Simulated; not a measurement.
The system is Sb.

```
Sb
1.0
    -1.87134    1.87134    1.87134
     1.87134   -1.87134    1.87134
     1.87134    1.87134   -1.87134
Sb
1
Cartesian
  0.0000 0.0000 0.0000
```

This isn't the form of Sb at room conditions, which is rhombohedral.

* Program: an electronic-structure code
* Task: relaxation of cell and atoms
* Functional: BLYP
* Potentials or basis: built-in PAW
* Cutoff: 420 eV (not typed: the program's choice for these potentials)
* k mesh: 10 × 10 × 10
* Occupations: fermi-dirac, width 0.05 eV
* Spin: no spin polarisation

At the start: volume 26.21 Å³/atom.

Task: How do energy, volume and symmetry change on relaxing?

Result: It ends after 4 steps and the volume is 30.28 Å³/atom (+15.5 %); space group Im-3m (No. 229, to 0.05 Å).

The path:
| step | energy change (eV) | largest force (eV/Å) | volume (Å³) |
| --- | --- | --- | --- |
| 1 | 0.0000 | 0.0000 | 26.21 |
| 2 | -0.0992 | 0.0000 | 30.24 |
| 3 | -0.0992 | 0.0000 | 30.28 |
| 4 | -0.0999 | 0.0000 | 30.28 |

Final structure:
```
CELL_PARAMETERS angstrom
-1.96358 1.96358 1.96358
1.96358 -1.96358 1.96358
1.96358 1.96358 -1.96358
ATOMIC_POSITIONS crystal
Sb 0.00000 0.00000 0.00000
```

Caveat: the volume moved by over 15 %; the plane-wave basis is chosen anew once the cell has moved, so the energies of steps on either side of that aren't comparable; the PAW data sets come from PBE, with cores solved anew for the run's functional, which leaves a small shift of forces and pressure.

Run time: the BLYP cell relaxation behind this needed 2.3 s of wall time on 2 threads of Arm Neoverse V2, with a peak memory of 0.28 GiB. The command was `dft run input.yaml --threads 2 --pin off --max-ram 5632MiB --backend cpu --events-out ev --progress --plain --runs-dir out`. The host was shared with other jobs. The program was a development build.
